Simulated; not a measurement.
CdS: the effect of functional

CdS:

```
CELL_PARAMETERS angstrom
0.00000 2.80724 2.80724
2.80724 0.00000 2.80724
2.80724 2.80724 0.00000
ATOMIC_POSITIONS crystal
Cd 0.00000 0.00000 0.00000
S 0.50000 0.50000 0.50000
```

Measurements of this composition are mostly on another form, of space group No. 186.

The cell isn't the ideal one: volume scaled by 1.06.

Alike in all runs:

- Program: an electronic-structure code
- Task: single point
- Potentials or basis: all-electron LAPW, scalar-relativistic
- Basis error allowed: 0.001 eV/atom
- k mesh: 8 × 8 × 8
- Occupations: fermi-dirac, width 0.05 eV
- Spin: no spin polarisation

Q: One run gave: gap on the mesh 0.74 eV; pressure -5.9 GPa. Which functional did it use?
A. r2SCAN
B. LDA
C. PBEsol

A: A.

```tsv
functional	cutoff	gap on the mesh (eV)	pressure (GPa)
LDA	197 eV (chosen from the basis error)	none	-9.7
PBEsol	197 eV (chosen from the basis error)	0.14	-7.5
r2SCAN	196 eV (chosen from the basis error)	0.74	-5.9
```

A k mesh can miss the band edges.

A gap of «none» marks a metal or a gap under the smearing width.

Wall-clock times with 2 atoms in the input: LDA single point, 2.8 s; PBEsol single point, 3 s; r2SCAN single point, 4.1 s. They ran on one thread of Intel Xeon 6975P-C (Granite Rapids). Each time covers all that its run computed. The hosts were shared, so the times are rough. The program was a development build.
